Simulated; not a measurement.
HfCo (Pm-3m); Co4 tilted by 30° from z and held.

```
Hf Co
1.0
     3.16400    3.16400    0.00000
     3.16400    0.00000    3.16400
     3.16400    0.00000   -3.16400
Hf Co
2 2
Cartesian
  4.7460 1.5820 -1.5820
  4.7460 1.5820 1.5820
  0.0000 0.0000 0.0000
  3.1640 0.0000 0.0000
```

The source of the geometry is a structure as deposited in COD, repeated to hold the magnetic orders; atoms and cell stay fixed.

Functional, mesh and filling: PBE, 8×8×8 k mesh, Fermi–Dirac smearing of 0.05 eV. PAW means the program on its default frozen-core files. Site moments are integrated in spheres about the atoms. Start moments (μB): Co3 1, Co4 1.

The self-consistent cycle went as follows.

| iteration | Harris–Foulkes energy less the last (meV) | density residual (eV) | ∫|m| (μB) |
| --- | --- | --- | --- |
| 1 | -2670.732 | 2.7e+01 | 0.7359 |
| 2 | -1330.413 | 9.4e+00 | 1.7185 |
| 3 | -532.096 | 2.7e+00 | 1.2092 |
| 4 | -99.025 | 1.1e+00 | 1.5215 |
| 5 | -59.839 | 9.1e-01 | 1.6633 |
| 6 | -35.239 | 4.7e-01 | 1.6427 |
| 7 | -41.952 | 7.0e-01 | 1.6985 |
| 8 | -4.250 | 3.5e-02 | 1.9793 |
| 9 | -0.832 | 7.3e-03 | 2.1012 |
| 10 | -0.277 | 5.3e-04 | 2.2601 |
| 11 | -0.459 | 3.8e-04 | 2.2070 |
| 12 | -0.462 | 2.1e-05 | 2.2222 |
| 13 | -0.464 | 4.1e-07 | 2.2237 |
| 14 | -0.467 | 7.1e-06 | 2.2241 |
| 15 | -0.467 | 4.9e-07 | 2.2237 |
| 16 | -0.466 | 1.6e-08 | 2.2239 |
| 17 | -1.087 | 1.5e-05 | 2.2201 |
| 18 | -0.321 | 3.3e-04 | 2.2272 |
| 19 | 0.055 | 2.0e-04 | 2.2201 |
| 20 | -0.002 | 4.4e-06 | 2.2215 |
| 21 | -0.014 | 9.1e-07 | 2.2213 |
| 22 | 0.006 | 1.6e-07 | 2.2207 |
| 23 | 0.003 | 7.1e-08 | 2.2203 |
| 24 | 0.001 | 3.8e-09 | 2.2202 |
| 25 | 0.000 | 8.0e-11 | 2.2201 |

Site moments (μB): Hf1 (-0.01, 0.00, -0.05); Hf2 (-0.01, 0.00, -0.05); Co3 (0.00, 0.00, 0.96); Co4 (0.48, 0.00, 0.83). Cell moment 1.58 μB.

The runs typed with the search for lower states off end where their start leads. Spin–orbit coupling is left out although heavy atoms are present. None of this fixes the real material's magnetic order: only patterns that fit the cell were computed, at zero temperature, with a functional that can overstate moments.

Cost: a run of the calculation behind this (4 atoms in its input) took 2.2 min (wall time) on 2 threads of Arm Neoverse N1, with a peak memory of 0.67 GiB. Launch command: `dft run input.yaml --threads 2 --pin off --max-ram 6144MiB --backend cpu --events-out ev --progress --plain --runs-dir out`. The host was shared with other jobs. The program was a development build.
